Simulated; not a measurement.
LaGaO₃ in 4 trial structures

LaGaO₃ was placed in 4 structures, taken from a database of computed structures, borrowed from other compounds or built from prototypes, and relaxed with PBEsol and then r2SCAN+rVV10 in a plane-wave code, symmetry kept. Energies are static, from a final single point; gaps are the least over its mesh and special points. Computed values for non-magnetic cells; some structures come from databases, others from prototypes and may be hypothetical.

```json
{"start": "SrTiO3 type (No. 140)", "ends in": "I4/mcm", "volume (Å³/atom)": "11.64", "energy, r2SCAN+rVV10 (meV/atom)": "4", "gap, r2SCAN+rVV10 (eV)": "3.93", "shaken (PBEsol)": "not tested"}
{"start": "NaNbO3 type (No. 148)", "ends in": "R-3", "volume (Å³/atom)": "13.02", "energy, r2SCAN+rVV10 (meV/atom)": "244", "gap, r2SCAN+rVV10 (eV)": "4.27", "shaken (PBEsol)": "not tested"}
{"start": "database cell Imma (10 atoms)", "ends in": "Imma", "volume (Å³/atom)": "11.68", "energy, r2SCAN+rVV10 (meV/atom)": "0", "gap, r2SCAN+rVV10 (eV)": "4.23", "shaken (PBEsol)": "not tested"}
{"start": "cubic perovskite", "ends in": "Pm-3m", "volume (Å³/atom)": "11.57", "energy, r2SCAN+rVV10 (meV/atom)": "36", "gap, r2SCAN+rVV10 (eV)": "3.87", "shaken (PBEsol)": "falls 52 meV"}
```
Energies count from the lowest cell; the last column tells what a randomly displaced small cell does when relaxed without symmetry, which tests only the distortions that fit it.

The two lowest cells, from database cell Imma (10 atoms) and SrTiO3 type (No. 140), differ by 4 meV an atom, too little for a functional to decide. With PBEsol some shaken cells land within 15 meV an atom of the lowest symmetric one. Other structures, not tried here, could lie lower.

The falls are PBEsol's, in meV an atom on the shaken cell's own mesh; a cell that falls isn't a minimum, and its place in the table may change once it distorts.

The cells in order of energy (the first three):
- database cell Imma (10 atoms): Imma, 11.68 Å³ an atom. Around La lie 7 O at 2.40–2.77 Å; around Ga lie 6 O at 1.97 Å; around O lie 2 Ga at 1.97 Å and 2 La at 2.52 Å; around O lie 2 Ga at 1.97 Å and 3 La at 2.40–2.77 Å.
- SrTiO3 type (No. 140): I4/mcm, 11.64 Å³ an atom. La is surrounded by 8 O at 2.49–2.73 Å; Ga is surrounded by 6 O at 1.96–1.97 Å; O is surrounded by 2 Ga at 1.97 Å and 2 La at 2.49 Å; O is surrounded by 2 Ga at 1.96 Å and 4 La at 2.73 Å.
- cubic perovskite: Pm-3m, 11.57 Å³ an atom. Around La lie 12 O at 2.73 Å; around Ga lie 6 O at 1.93 Å; around O lie 2 Ga at 1.93 Å and 4 La at 2.73 Å.

The lowest symmetric cell:
```
La Ga O
1.0
    -2.73523    3.86455    2.76330
     2.73523   -3.86455    2.76330
     2.73523    3.86455   -2.76330
La Ga O
2 2 6
Cartesian
  0.0000 5.7968 0.0283
  2.7352 -1.9323 2.7350
  2.7352 0.0000 0.0000
  0.0000 0.0000 2.7633
  1.3676 3.5667 -1.3816
  -1.3676 4.1624 1.3816
  1.3676 -0.2979 1.3816
  1.3676 4.1624 1.3816
  0.0000 1.9323 2.3682
  2.7352 1.9323 0.3951
```

Spin-orbit coupling is left out.

Wall times: r2SCAN+rVV10 single point (4 runs, 5 to 10 atoms), 4.7 to 50 s each on 2 to 4 threads; PBEsol relaxation (5 runs, 5 to 20 atoms), 5.5 to 87 s each on 2 to 4 threads, plus one NVIDIA H100 GPU for one of the runs; r2SCAN+rVV10 relaxation (4 runs, 5 to 10 atoms), 7.8 s to 2 min each on 2 to 4 threads. They ran on 2 to 4 threads of various AMD EPYC and Intel Xeon processors, plus one NVIDIA H100 GPU for one of the runs. Launch command of the longest: `dft run input.yaml --threads 4 --pin off --max-ram 4608MiB --backend cpu --events-out ev --progress --plain --runs-dir out`. The times give a sense of scale, and aren't a controlled comparison. The hosts were shared with other jobs. The program was a development build.
